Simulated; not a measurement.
## VRu: do energies and stresses tell the same story?

The calculation used an electronic-structure code, DFT r2SCAN, scalar-relativistic, plane waves, PAW.

Settings: cutoff 500 eV, Γ-centred mesh 14×14×14 on the computed 2-atom cell, Gaussian smearing of 0.10 eV; collinear spin from starting moments 1.02 -0.23 μB.

Relaxed cell: Pm-3m, a = 2.996 Å, b = 2.996 Å, c = 2.996 Å, α = 90.00°, β = 90.00°, γ = 90.00°, 2 atoms in the primitive cell. Whether it is the stable form of this composition wasn't checked.

Energies at zero smearing and pressures from the stress tensor, at volumes with shape and atoms relaxed:
```json
{"V (Å³/atom)": "12.645", "E − E(first) (meV/atom)": "0.00", "P (GPa)": "17.87"}
{"V (Å³/atom)": "13.048", "E − E(first) (meV/atom)": "-32.34", "P (GPa)": "8.13"}
{"V (Å³/atom)": "13.452", "E − E(first) (meV/atom)": "-42.15", "P (GPa)": "0.00"}
{"V (Å³/atom)": "13.855", "E − E(first) (meV/atom)": "-33.30", "P (GPa)": "-6.84"}
{"V (Å³/atom)": "14.259", "E − E(first) (meV/atom)": "-8.51", "P (GPa)": "-12.62"}
```

**Question.** Check P = −dE/dV between neighbouring volumes, and get the bulk modulus from the pressures alone.

**Answer.** With 1 eV/Å³ = 160.2 GPa:
| middle V (Å³/atom) | −ΔE/ΔV (GPa) | mean P (GPa) |
| --- | --- | --- |
| 12.846 | 12.839 | 13.002 |
| 13.250 | 3.897 | 4.064 |
| 13.654 | -3.515 | -3.423 |
| 14.057 | -9.843 | -9.733 |

The two differ by 0.17 GPa at most. The mean of two end pressures misses the average over a step by about ΔV² P″/12, up to 0.15 GPa here; with that taken off 0.05 GPa remains. The stress is the derivative of the free energy, not of the energy at zero smearing, and with free energies 0.01 GPa remains. The largest site moment goes from 0.80 to 1.07 μB along the series, which bends P(V). Around V = 13.452 Å³/atom, the two neighbours give B = −V ΔP/ΔV = 13.452 × 14.97 / 0.807 = 249.6 GPa, against B0 = 248.6 GPa from the Birch–Murnaghan fit of the energies.

The state reached may not be the lowest one.

Only this magnetic start was tried.

Cost: 6 runs of about 4.9 core-minutes in all, on Arm Neoverse V1 (shared hosts).